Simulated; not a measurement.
Here is a calculation.

File input.yaml:

```yaml
crystal:
  lattice:
    - [4.26, 0.0, 0.0]
    - [0.0, 4.26, 0.0]
    - [0.0, 0.0, 4.26]
  atoms:
    - { symbol: Cu, position: [0.75, 0.25, 0.75] }
    - { symbol: Cu, position: [0.75, 0.75, 0.25] }
    - { symbol: Cu, position: [0.25, 0.75, 0.75] }
    - { symbol: Cu, position: [0.25, 0.25, 0.25] }
    - { symbol: O, position: [0.5, 0.5, 0.5] }
    - { symbol: O, position: [0.0, 0.0, 0.0] }
kpoints:
  mp_grid: { grid: [6, 6, 6] }
scf:
  occupations: { method: fermi_dirac, width: 0.05 }
hamiltonian:
  xc: pbe
  pseudopotentials: { kind: all_electron, lapw: { basis_error: 0.002 } }
output: {}
phonons:
  method: fd
  supercell: [1, 1, 1]
```

Potentials or basis: all-electron LAPW, scalar-relativistic.

Run with:

```sh
$ dft run input.yaml --threads 4 --pin off --max-ram 12288MiB --backend cpu --events-out ev --progress --plain --runs-dir out
```

Q: Predict the highest phonon frequency at Γ, LO-TO splitting left out.

A: 637 cm⁻¹.

Q: Estimate the band gap on the k mesh.

A: 0.54 eV, direct.

Phonon frequencies in cm⁻¹ (negative: imaginary):
```
              q point                                                   frequencies
(0.000, 0.000, 0.000)  0 0 0 69 69 69 88 88 143 143 143 354 519 519 519 637 637 637
```

**Experimental background.**

“Importance of surface oxygen vacancies for ultrafast hot carrier relaxation and transport in Cu2O”, 2021, arxiv:2103.03167 quotes, for a bulk crystal of Cu2O: band gap 2.17 eV (direct).

Measured gap of Cu2O: 2.17 eV (direct; quoted in “Importance of surface oxygen vacancies for ultrafast hot carrier relaxation and transport in Cu2O”, 2021, arxiv:2103.03167). This calculation gives 0.54 eV (-1.63 eV). So large a miss can be the level of theory's own, or it may mean another phase, state or a wrong row. The value is that of PBE on a finite k mesh, which can miss the band edges, without temperature or zero-point motion. Semilocal functionals fall short of measured gaps as a rule.

Time and hardware: the PBE phonon run behind this took 3.8 min (wall time) on 4 threads of Intel Xeon at 2.5 GHz (Skylake/Cascade Lake), with a peak memory of 1.1 GiB. The host was shared, so the time is rough. The program was a development build.
